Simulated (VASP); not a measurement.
Input of a VASP 6.6.1 run:

INCAR

```
SYSTEM = YSi2
ALGO = Normal
EDIFF = 1E-6
ENCUT = 520
GGA = PS
ISIF = 2
ISMEAR = 0
LASPH = .TRUE.
LCHARG = .TRUE.
LELF = .TRUE.
LREAL = .FALSE.
LVHAR = .TRUE.
LWAVE = .FALSE.
NELM = 100
PREC = Accurate
SIGMA = 0.5
```

KPOINTS

```
k-points
0
G
  12 12 10
  0 0 0
```

The input POSCAR:

```
YSi2
1.0
    4.0668800000      0.0000000000      0.0000000000
   -2.0334400000      3.5220200000      0.0000000000
    0.0000000000      0.0000000000      3.8915400000
Y Si
1 2
Direct
    0.0000000000      0.0000000000      0.0000000000
    0.3333300000      0.6666700000      0.5000000000
    0.6666700000      0.3333300000      0.5000000000
```

Potentials or basis: VASP PAW PBE potentials, release 64 (Y_sv, Si).

The run is started by

```bash
$ cat potpaw_PBE.64/Y_sv/POTCAR potpaw_PBE.64/Si/POTCAR > POTCAR
$ mpirun -np 1 vasp_std > vasp.out
```

(1) What does it give for the band gap on the k mesh?

(2) What does it give for the pressure?

## Answers

(1) none (metal or under the smearing width).

(2) 0.1 GPa.

Caveat: the PAW data sets were made with another functional, which shifts forces and pressure a little.

The PBEsol single point behind this (3 atoms in its input) took 1.7 min of wall time on one MPI rank of Intel Xeon Platinum 8488C (Sapphire Rapids). The host was shared with other jobs, which can slow a run.
